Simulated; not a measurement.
Input, command and steps of a relaxation.

```yaml
crystal:
  lattice:
    - [4.445418753, -1.6416799467, 0.0062518991]
    - [4.445418753, 1.6416799467, 0.0062518991]
    - [-3.6740993844, 0.0, 6.6151219824]
  atoms:
    - { symbol: Nb, position: [0.8404092304, 0.8404092304, 0.7996352439] }
    - { symbol: Nb, position: [0.1595907696, 0.1595907696, 0.2003647561] }
    - { symbol: P, position: [0.5968822513, 0.5968822513, 0.8997961645] }
    - { symbol: P, position: [0.4031177487, 0.4031177487, 0.1002038355] }
    - { symbol: P, position: [0.1339083506, 0.1339083506, 0.5259732093] }
    - { symbol: P, position: [0.8660916494, 0.8660916494, 0.4740267907] }
basis:
  ecutwfc: 420
kpoints:
  mp_grid: { grid: [12, 12, 6] }
hamiltonian:
  xc: pbesol
scf:
  occupations: { method: gaussian, width: 0.1 }
output:
  forces: true
  stress: true
  eigenvalues: true
relax:
  adjacent_minimum: "off"
  f_tol: 0.005
  max_steps: 50
  cell: { stress_tol: 0.05 }
```

```bash
dft run input.yaml --threads 1 --pin off --max-ram 2560MiB --backend cpu --events-out ev --progress --plain --runs-dir out
```

The calculation used an electronic-structure code, DFT PBEsol, scalar-relativistic, plane waves, PAW.

Of 7 frames 6 are shown, positions in Å and forces in eV/Å; the SCF threshold varies from step to step. Steps run on the plane waves of an earlier cell, with a Pulay correction in the pressure. The basis is chosen afresh for the last frame, the zero of the energies, and at times for earlier ones too; energy and pressure step there, also at an unchanged geometry.

```xyz
6
Lattice="4.4454 -1.6417 0.0063 4.4454 1.6417 0.0063 -3.6741 0.0000 6.6151" Properties=species:S:1:pos:R:3:forces:R:3 pbc="T T T" step=1 free_energy_over_end_meV_per_atom=7.53 pressure_GPa=-4.81
Nb    4.5340    0.0000    5.3002    0.0284    0.0000    0.0360
Nb    0.6827    0.0000    1.3274   -0.0284    0.0000   -0.0360
P     2.0008    0.0000    5.9597   -0.0324    0.0000    0.0388
P     3.2159    0.0000    0.6679    0.0324    0.0000   -0.0388
P    -0.7419    0.0000    3.4811    0.0966    0.0000    0.0285
P     5.9587    0.0000    3.1466   -0.0966    0.0000   -0.0285
6
Lattice="4.4119 -1.5943 0.0154 4.4119 1.5943 0.0154 -3.6325 0.0000 6.4786" Properties=species:S:1:pos:R:3:forces:R:3 pbc="T T T" step=2 free_energy_over_end_meV_per_atom=7.15 pressure_GPa=4.16
Nb    4.5169    0.0000    5.2202   -0.1351    0.0000   -0.3324
Nb    0.6744    0.0000    1.2893    0.1351    0.0000    0.3324
P     2.0155    0.0000    5.8204    0.0116    0.0000    0.0067
P     3.1758    0.0000    0.6891   -0.0116    0.0000   -0.0067
P    -0.7261    0.0000    3.4092   -0.0199    0.0000    0.0056
P     5.9174    0.0000    3.1003    0.0199    0.0000   -0.0056
6
Lattice="4.4118 -1.6219 0.0086 4.4118 1.6219 0.0086 -3.6427 0.0000 6.5497" Properties=species:S:1:pos:R:3:forces:R:3 pbc="T T T" step=3 free_energy_over_end_meV_per_atom=-0.05 pressure_GPa=-0.21
Nb    4.5031    0.0000    5.2541    0.0094    0.0000    0.0013
Nb    0.6778    0.0000    1.3128   -0.0094    0.0000   -0.0013
P     1.9947    0.0000    5.8943   -0.0011    0.0000    0.0068
P     3.1861    0.0000    0.6726    0.0011    0.0000   -0.0068
P    -0.7300    0.0000    3.4469   -0.0052    0.0000   -0.0030
P     5.9109    0.0000    3.1200    0.0052    0.0000    0.0030
6
Lattice="4.4102 -1.6203 0.0095 4.4102 1.6203 0.0095 -3.6401 0.0000 6.5503" Properties=species:S:1:pos:R:3:forces:R:3 pbc="T T T" step=4 free_energy_over_end_meV_per_atom=-0.07 pressure_GPa=-0.04
Nb    4.5029    0.0000    5.2559    0.0072    0.0000    0.0045
Nb    0.6773    0.0000    1.3133   -0.0072    0.0000   -0.0045
P     1.9957    0.0000    5.8961   -0.0003    0.0000    0.0072
P     3.1845    0.0000    0.6731    0.0003    0.0000   -0.0072
P    -0.7290    0.0000    3.4475   -0.0042    0.0000   -0.0026
P     5.9093    0.0000    3.1218    0.0042    0.0000    0.0026
6
Lattice="4.4090 -1.6202 0.0090 4.4090 1.6202 0.0090 -3.6398 0.0000 6.5520" Properties=species:S:1:pos:R:3:forces:R:3 pbc="T T T" step=5 free_energy_over_end_meV_per_atom=-0.08 pressure_GPa=-0.01
Nb    4.5023    0.0000    5.2563   -0.0026    0.0000    0.0032
Nb    0.6758    0.0000    1.3137    0.0026    0.0000   -0.0032
P     1.9959    0.0000    5.8986   -0.0053    0.0000    0.0036
P     3.1823    0.0000    0.6714    0.0053    0.0000   -0.0036
P    -0.7292    0.0000    3.4484   -0.0004    0.0000   -0.0014
P     5.9074    0.0000    3.1216    0.0004    0.0000    0.0014
6
Lattice="4.4091 -1.6201 0.0090 4.4091 1.6201 0.0090 -3.6399 0.0000 6.5520" Properties=species:S:1:pos:R:3:forces:R:3 pbc="T T T" step=7 free_energy_over_end_meV_per_atom=0.00 pressure_GPa=-0.01
Nb    4.5022    0.0000    5.2564    0.0016    0.0000    0.0006
Nb    0.6762    0.0000    1.3136   -0.0016    0.0000   -0.0006
P     1.9955    0.0000    5.8989   -0.0003    0.0000   -0.0014
P     3.1829    0.0000    0.6711    0.0003    0.0000    0.0014
P    -0.7293    0.0000    3.4482    0.0004    0.0000    0.0000
P     5.9077    0.0000    3.1219   -0.0004    0.0000    0.0000
```

Time: 100 s on 1 thread of AMD EPYC 9R45 96-Core Processor (Zen 5) (shared host), peak memory 0.83 GiB.